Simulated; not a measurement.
## BeSnP2: where the heat goes in a short trajectory

Theory: DFT PBE, scalar-relativistic, plane waves, PAW. The runs took a 420 eV cutoff, a shifted (0.5, 0.5, 0.5 steps) 2×2×2 mesh and Fermi–Dirac smearing (0.1 eV). The mesh is coarse. No spin polarisation.

16 atoms start on the lattice sites below (V = 335.1 Å³, 1.04 times the source cell's; static pressure -2.77 GPa, largest force component 0.14 eV/Å) with velocities drawn for 1200 K; constant energy, at which the real crystal may have melted, fixed cell, 75 steps of 1.5 fs.

```xyz
16
Lattice="2.7570 -2.7570 5.5104 2.7570 -2.7570 -5.5104 5.5140 5.5140 0.0000" Properties=species:S:1:pos:R:3 pbc="T T T"
Be    2.7570    0.0000    2.7552
Be    5.5140    2.7570   -2.7552
Be    2.7570   -2.7570    0.0000
Be    2.7570    2.7570    0.0000
Sn    2.7570    0.0000   -2.7552
Sn    5.5140    2.7570    2.7552
Sn    0.0000    0.0000    0.0000
Sn    5.5140    0.0000    0.0000
P     4.1355   -1.6776   -1.3776
P     6.8924    1.0794    4.1328
P     1.6776   -1.3785    1.3776
P     7.1915   -1.3785    1.3776
P     3.8364    1.3785    1.3776
P     9.3503    1.3785    1.3776
P     4.1355   -1.0794    4.1328
P     6.8924    1.6776   -1.3776
```

| t (fs) | T (K) | kinetic energy (meV/atom) | potential energy over the first frame (meV/atom) | P with the kinetic part (GPa) |
| --- | --- | --- | --- | --- |
| 0.0 | 1200 | 145.4 | 0.0 | -1.98 |
| 7.5 | 934 | 113.2 | 32.3 | -1.60 |
| 15.0 | 542 | 65.6 | 80.1 | -1.12 |
| 22.5 | 494 | 59.9 | 85.7 | -1.14 |
| 30.0 | 555 | 67.3 | 78.3 | -1.38 |
| 37.5 | 596 | 72.2 | 73.4 | -1.62 |
| 45.0 | 505 | 61.2 | 84.4 | -1.66 |
| 52.5 | 391 | 47.3 | 98.3 | -1.64 |
| 60.0 | 436 | 52.8 | 92.8 | -1.80 |
| 67.5 | 632 | 76.6 | 69.0 | -2.08 |
| 75.0 | 702 | 85.1 | 60.4 | -2.09 |
| 82.5 | 507 | 61.4 | 84.2 | -1.70 |
| 90.0 | 397 | 48.1 | 97.6 | -1.54 |
| 97.5 | 560 | 67.9 | 77.7 | -1.85 |
| 105.0 | 694 | 84.1 | 61.4 | -2.10 |
| 112.5 | 662 | 80.2 | 65.4 | -2.02 |

T counts 3N − 3 degrees of freedom. Means over every step of the second half, not only the rows shown: T = 570 K, kinetic energy 69.1 meV/atom, potential energy 76.5 meV/atom, P = -1.89 GPa.

Question: Does the potential energy follow equipartition for harmonic vibrations?

Answer: In a harmonic crystal each vibration holds as much potential as kinetic energy on average, here 69.1 meV/atom. The run has 76.5, a ratio of 1.11. That is near one, as for a crystal vibrating about its sites. At constant energy a start from the lattice sites hands about half of the kinetic energy to the potential, so T should settle near 600 K. So short a run gives a rough mean.

Question: Split the rise of pressure into the kinetic part and the rest. Can a thermal Grüneisen parameter be estimated?

Answer: The program counts the kinetic part as N k_B T/V = 0.38 GPa. The pressure lies 0.88 GPa over the static one in all, so the forces add 0.51 GPa. For a harmonic mode with ω ∝ V^(−γ) and an amplitude that scales with the cell, the forces add (2γ − 2/3)U/V, which needs no equipartition; when U equals the kinetic energy K, this and the kinetic part 2K/(3V) sum to the Mie–Grüneisen γE_th/V. With U = N × 76.5 meV, γ = 1/3 + V ΔP_forces/(2U) = 0.76, for harmonic vibrations a mean over the modes weighted by their potential energy, for uniform scaling of the cell (in a layered or otherwise anisotropic crystal this differs from γ under hydrostatic pressure). Most solids fall between 1 and 3, and tetrahedral, framework and layered ones often lower; anharmonic motion and pressure swings in a cell of 16 atoms make this value uncertain by tenths or more.

Wall-clock times with 16 atoms in the input: PBE single point, 1.4 s; PBE dynamics run, 58 s. They ran on 4 threads (processor not recorded). Launch command: `dft run input.yaml --threads 4 --pin off --max-ram 5120MiB --backend cpu --events-out ev --progress --plain --runs-dir out`. The times give a sense of scale, and aren't a controlled comparison. The program was a development build.
